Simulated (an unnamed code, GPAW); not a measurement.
# Na₃Sb with GLLB-SC from a Python script

These are simulated results from GPAW 26.7.0, not measurements. The cell began as a measured structure and was relaxed with r2SCAN in plane waves (unnamed code). All runs are without spin polarisation.

Space group P6_3/mmc (No. 194), hexagonal; conventional cell a = 5.328 Å, c = 9.477 Å, 29.12 Å³ an atom. Na has 3 Sb at 3.08 Å; Na has 4 Sb at 3.16–3.46 Å and 1 Na at 3.16 Å; Sb has 11 Na at 3.08–3.46 Å.

GLLB-SC is a model potential. Its fundamental gap is the Kohn-Sham gap plus a derivative discontinuity, which the script evaluates at the band edges among the listed k points. Its total energy isn't variational and serves nothing here.

run.py reads:

```python
import json
from ase import Atoms
from gpaw import GPAW, PW, FermiDirac

atoms = Atoms(['Na', 'Na', 'Na', 'Na', 'Na', 'Na', 'Sb', 'Sb'],
              cell=[[5.3279169, 0.0, 0.0], [-2.66395845, 4.61411138, 0.0], [0.0, 0.0, 9.47728388]],
              scaled_positions=[[0.0, 0.0, 0.25], [0.0, 0.0, 0.75], [0.333333333, 0.666666667, 0.583147749], [0.666666667, 0.333333333, 0.083147749], [0.333333333, 0.666666667, 0.916852251], [0.666666667, 0.333333333, 0.416852251], [0.333333333, 0.666666667, 0.25], [0.666666667, 0.333333333, 0.75]],
              pbc=True)
calc = GPAW(mode=PW(400), xc='GLLBSC', kpts={'size': (6, 6, 2), 'gamma': True},
            occupations=FermiDirac(0.02), maxiter=100, legacy_gpaw=True, txt='gpaw.txt')
atoms.calc = calc
res = {'energy': atoms.get_potential_energy(force_consistent=True)}
res['electrons'] = calc.get_number_of_electrons()
res['k'] = calc.get_ibz_k_points().tolist()
res['levels'] = [calc.get_eigenvalues(kpt=i).tolist() for i in range(len(res['k']))]
points = [[0.0, 0.0, 0.0], [0.5, 0.0, 0.0], [0.333333, 0.333333, 0.0], [0.0, 0.0, 0.5], [0.5, 0.0, 0.5], [0.333333, 0.333333, 0.5]]
bands = calc.fixed_density(kpts=points, symmetry='off', nbands=round(res['electrons']) // 2 + 6, convergence={'bands': -2}, txt='bands.txt')
res['points'] = [bands.get_eigenvalues(kpt=i).tolist() for i in range(len(points))]
homo, lumo = bands.get_homo_lumo()
potential = calc.hamiltonian.xc.response.calculate_discontinuity_potential(homo, lumo)
res['discontinuity'] = bands.hamiltonian.xc.response.calculate_discontinuity(potential)
json.dump(res, open('results.json', 'w'))
print('free energy (eV):', round(res['energy'], 5))
```

Command: `python run.py`.

The log gpaw.txt, trimmed of paths, versions and times, then the last line on the terminal. An iter line gives the energy in eV and the logarithms of the changes of orbitals (plane waves alone) and density (c: converged):

```
___ ___ ___ _ _ _
 |   |   |_  | | | |

 | | | | | . | | | |

 |__ |  _|___|_____|  26.7.0
 |___|_|

Input parameters:
  kpts: {gamma: True,
         size: (6, 6, 2)}
  maxiter: 100
  mode: {ecut: 400.0,
         name: pw}
  occupations: {fixmagmom: False,
                name: fermi-dirac,
                width: 0.02}
  xc: GLLBSC

System changes: positions, numbers, cell, pbc, initial_charges, initial_magmoms

Initialize ...

species:
  Na:
    name:    Sodium
    Z:       11.0
    valence: 7
    core:    4
    charge:  0.0  # [|e|]
    compensation charges:
      type: gauss
      rc: 0.37  # [Å]
      lmax: 2
    cutoffs:
      filter: 2.17  # [Å]
      core: 2.51  # [Å]
    projectors
    | kind |    occ | energy [eV] | rcut [Å] |

    |------|--------|-------------|----------|

    |   3s |  1.000 |      -3.912 |    1.201 |

    |   2p |  6.000 |     -30.109 |    1.217 |

    |   3p |  0.000 |      -2.230 |    1.217 |

    |    s |        |      23.299 |    1.201 |

    |    d |        |       0.000 |    1.238 |

    Using partial waves for Na as LCAO basis

  Sb:
    name:    Antimony
    Z:       51.0
    valence: 15
    core:    36
    charge:  0.0  # [|e|]
    compensation charges:
      type: gauss
      rc: 0.36  # [Å]
      lmax: 2
    cutoffs:
      filter: 2.23  # [Å]
      core: 2.23  # [Å]
    projectors
    | kind |    occ | energy [eV] | rcut [Å] |

    |------|--------|-------------|----------|

    |   5s |  2.000 |     -14.453 |    1.154 |

    |   5p |  3.000 |      -6.823 |    1.233 |

    |   4d | 10.000 |     -35.067 |    1.196 |

    |    s |        |      12.758 |    1.154 |

    |    p |        |      20.389 |    1.233 |

    |    d |        |      -7.855 |    1.196 |

    Using partial waves for Sb as LCAO basis

Reference energy: -378853.066704  # eV

Spin-paired calculation

Convergence criteria:
 Maximum [total energy] change in last 3 cyles: 0.0005 eV / valence electron
 Maximum integral of absolute [dens]ity change: 0.0001 electrons / valence electron
 Maximum integral of absolute [eigenst]ate change: 4e-08 eV^2 / valence electron
 Maximum number of scf [iter]ations: 100
 (Square brackets indicate name in SCF output, whereas a 'c' in
 the SCF output indicates the quantity has converged.)

Symmetries present (total): 4

  ( 1  0  0)  ( 1  0  0)  (-1  0  0)  (-1  0  0)
  ( 0  1  0)  (-1 -1  0)  ( 1  1  0)  ( 0 -1  0)
  ( 0  0  1)  ( 0  0 -1)  ( 0  0  1)  ( 0  0 -1)

72 k-points: 6 x 6 x 2 Monkhorst-Pack grid + [1/12,1/12,1/4]
26 k-points in the irreducible part of the Brillouin zone
       k-points in crystal coordinates                weights
   0:     0.00000000    0.00000000    0.00000000          1/72
   1:     0.00000000    0.00000000    0.50000000          1/72
   2:     0.00000000    0.16666667    0.00000000          2/72
   3:     0.00000000    0.16666667    0.50000000          2/72
   4:     0.00000000    0.33333333    0.00000000          2/72
   5:     0.00000000    0.33333333    0.50000000          2/72
   6:     0.00000000    0.50000000    0.00000000          1/72
   7:     0.00000000    0.50000000    0.50000000          1/72
   8:     0.16666667    0.00000000    0.00000000          4/72
   9:     0.16666667    0.00000000    0.50000000          4/72
          ...
  25:     0.50000000    0.50000000    0.50000000          2/72

Wave functions: Plane wave expansion
  Cutoff energy: 400.000 eV
  Number of coefficients (min, max): 4217, 4269
  Pulay-stress correction: 0.000000 eV/Ang^3 (de/decut=0.000000)
  Using FFTW library
  ScaLapack parameters: grid=1x1, blocksize=None
  Wavefunction extrapolation:
    Improved wavefunction reuse through dual PAW basis

Occupation numbers: Fermi-Dirac:
  width: 0.0200  # eV

Eigensolver
   Davidson(niter=2)

Densities:
  Coarse grid: 25*25*45 grid
  Fine grid: 50*50*90 grid
  Total Charge: 0.000000

Density mixing:
  Method: separate
  Backend: msr1
  Linear mixing parameter: 0.05
  old densities: 10
  Width of damping distribution: 1.1
  Damping of long wavelength oscillations: 20

Hamiltonian:
  XC and Coulomb potentials evaluated on a 50*50*90 grid
  Using the GLLBSC Exchange-Correlation functional
  External potential:
    NoExternalPotential

XC parameters: GLLBSC functional being used consists of
  -----------------------------------------------------------------------
  | Weight | Module     | Description                                   |

  -----------------------------------------------------------------------
  |  1.000 | SCREENING  | GGA_X_PBE_SOL with 2 nearest neighbor stencil |

  |  1.000 | RESPONSE   | eps=0.0500 eV                                 |

  |  1.000 | XC         | GGA_C_PBE_SOL with 2 nearest neighbor stencil |

  -----------------------------------------------------------------------

Total number of cores used: 1

Number of atoms: 8
Number of atomic orbitals: 60
Number of bands in calculation: 48
Number of valence electrons: 72
Bands to converge: occupied

... initialized

Initializing position-dependent things.

Density initialized from atomic densities
Creating initial wave functions:
  48 bands from LCAO basis set
Positions:
   0 Na     0.000000    0.000000    2.369321    ( 0.0000,  0.0000,  0.0000)
   1 Na     0.000000    0.000000    7.107963    ( 0.0000,  0.0000,  0.0000)
   2 Na    -0.000000    3.076074    5.526657    ( 0.0000,  0.0000,  0.0000)
   3 Na     2.663958    1.538037    0.788015    ( 0.0000,  0.0000,  0.0000)
   4 Na    -0.000000    3.076074    8.689269    ( 0.0000,  0.0000,  0.0000)
   5 Na     2.663958    1.538037    3.950627    ( 0.0000,  0.0000,  0.0000)
   6 Sb    -0.000000    3.076074    2.369321    ( 0.0000,  0.0000,  0.0000)
   7 Sb     2.663958    1.538037    7.107963    ( 0.0000,  0.0000,  0.0000)

Unit cell:
           periodic     x           y           z      points  spacing
  1. axis:    yes    5.327917    0.000000    0.000000    25     0.1846
  2. axis:    yes   -2.663958    4.614111    0.000000    25     0.1846
  3. axis:    yes    0.000000    0.000000    9.477284    45     0.2106

  Lengths:   5.327917   5.327917   9.477284
  Angles:   90.000000  90.000000 120.000000

Effective grid spacing dv^(1/3) = 0.2023

iter:   1   -26.254741
iter:   2   -27.194569   -1.27  -1.40
iter:   3   -26.799475   -2.23  -1.27
iter:   4   -24.311787   -2.45  -1.31
iter:   5   -22.642426   -2.61  -1.62
iter:   6   -21.846203   -3.13  -2.26
iter:   7   -21.759302   -3.99  -2.90
iter:   8   -21.876514   -4.70  -2.82
iter:   9   -21.844525   -5.51  -2.74
iter:  10   -21.845027c  -6.32  -2.66
iter:  11   -21.799779   -5.84  -2.53
iter:  12   -21.834731   -6.31  -2.53
iter:  13   -21.781438   -4.70  -2.56
iter:  14   -21.851136   -5.68  -2.69
iter:  15   -21.916369   -5.33  -2.91
iter:  16   -21.932022   -5.97  -3.69
iter:  17   -21.929800c  -6.47  -4.08c
iter:  18   -21.926030c  -7.41c -4.30c

Converged after 18 iterations.

Energy contributions relative to reference atoms: (reference = -378853.066704)

Kinetic:        +39.855355
Potential:      -33.634294
External:        +0.000000
XC:             -28.324232
Entropy (-ST):   -0.000000
Local:           +0.177140
SIC:             +0.000000
--------------------------
Free energy:    -21.926030
Extrapolated:   -21.926030

GLLBSC response reference energy: 0.74234 eV (from HOMO)

Showing only first 2 kpts
 Kpt  Band  Eigenvalues  Occupancy
  0    34      0.74262    2.00000
  0    35      0.74263    2.00000
  0    36      1.89968    0.00000
  0    37      3.41400    0.00000

  1    34      0.66780    2.00000
  1    35      0.66780    2.00000
  1    36      3.11633    0.00000
  1    37      3.11637    0.00000

Fermi level: 1.20068

Gap: 1.157 eV
Transition (v -> c):
  (s=0, k=0, n=35, [0.00, 0.00, 0.00]) -> (s=0, k=0, n=36, [0.00, 0.00, 0.00])
No difference between direct/indirect transitions

free energy (eV): -21.92603
```

The gap in the log is over the mesh alone; results.json adds the listed points. GLLB-SC gives a gap of 1.89 eV (1.157 eV Kohn-Sham over the listed points plus 0.733 eV discontinuity). On the same cell, plane-wave PBE (unnamed code, 6×6×4 k points and the special points) gives a gap of 0.45 eV and r2SCAN a gap of 0.99 eV; on shared hosts these took about 17 and 36 core-seconds on the 8-atom cell. Spin-orbit coupling, left out in all these runs, can cut or reorder the gap by tenths of an eV, up to about 1 eV with Pb or Bi.

No spin-orbit coupling is included; it can move band edges with weight on the heavy atoms by tenths of an eV.
